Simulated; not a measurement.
The system is AcCl3.

```
Ac Cl
1.0
     7.63000    0.00000    0.00000
    -3.81500    6.60777    0.00000
     0.00000    0.00000    4.56000
Ac Cl
2 6
Direct
  0.66667 0.33333 0.75000
  0.33333 0.66667 0.25000
  0.29200 0.91700 0.75000
  0.91700 0.62500 0.25000
  0.62500 0.70800 0.75000
  0.70800 0.08300 0.25000
  0.08300 0.37500 0.75000
  0.37500 0.29200 0.25000
```

| Property | Result |
| --- | --- |
| Program | unnamed code |
| Task | single point |
| Functional | PBE |
| Potentials or basis | built-in PAW earlier set |
| Cutoff | 590 eV (not typed: the program's choice for these potentials) |
| k mesh | 4 × 4 × 6 |
| Occupations | fermi-dirac, width 0.05 eV |
| Spin | no spin polarisation |

On this cell: pressure -0.3 GPa; largest force 0.349 eV/Å; band gap on the k mesh 4.90 eV, direct.

The same run follows on a disturbed copy (atoms moved at random, drawn with an rms of 0.05 Å):

```
CELL_PARAMETERS angstrom
7.63000 0.00000 0.00000
-3.81500 6.60777 0.00000
0.00000 0.00000 4.56000
ATOMIC_POSITIONS crystal
Ac 0.66781 0.32913 0.74773
Ac 0.32447 0.66599 0.24610
Cl 0.28428 0.90623 0.74457
Cl 0.92608 0.63163 0.24667
Cl 0.62828 0.71571 0.75417
Cl 0.71008 0.08297 0.24320
Cl 0.07986 0.37692 0.75370
Cl 0.37241 0.28780 0.24395
```

Q: What changes?

A: The energy moves by +11.5 meV/atom; pressure -0.4 GPa; largest force 0.633 eV/Å; band gap on the k mesh 4.85 eV, direct.

Forces on the atoms (eV/Å):
```
Ac  -0.302  0.166 -0.035
Ac   0.569 -0.001  0.056
Cl   0.351  0.218  0.023
Cl  -0.333 -0.537  0.027
Cl  -0.249 -0.503 -0.099
Cl  -0.425  0.159  0.081
Cl   0.056  0.201 -0.112
Cl   0.334  0.299  0.060
```

Stress tensor (GPa, compression positive):
```
-0.28  0.07 -0.03
 0.07 -0.65  0.01
-0.03  0.01 -0.13
```

Caveats: spin-orbit coupling is left out, which moves the levels of the heavy elements.

A k mesh can miss the band edges.

Of two timed runs behind this (PBE single point; inputs of 8 atoms), the shorter took 10 s of wall time and the longer 55 s, on 4 threads of Arm Neoverse V1. Launch command: `dft run input.yaml --threads 4 --pin off --max-ram 10240MiB --backend cpu --events-out ev --progress --plain --runs-dir out`. The hosts were shared, so the times are rough. The program was a development build.
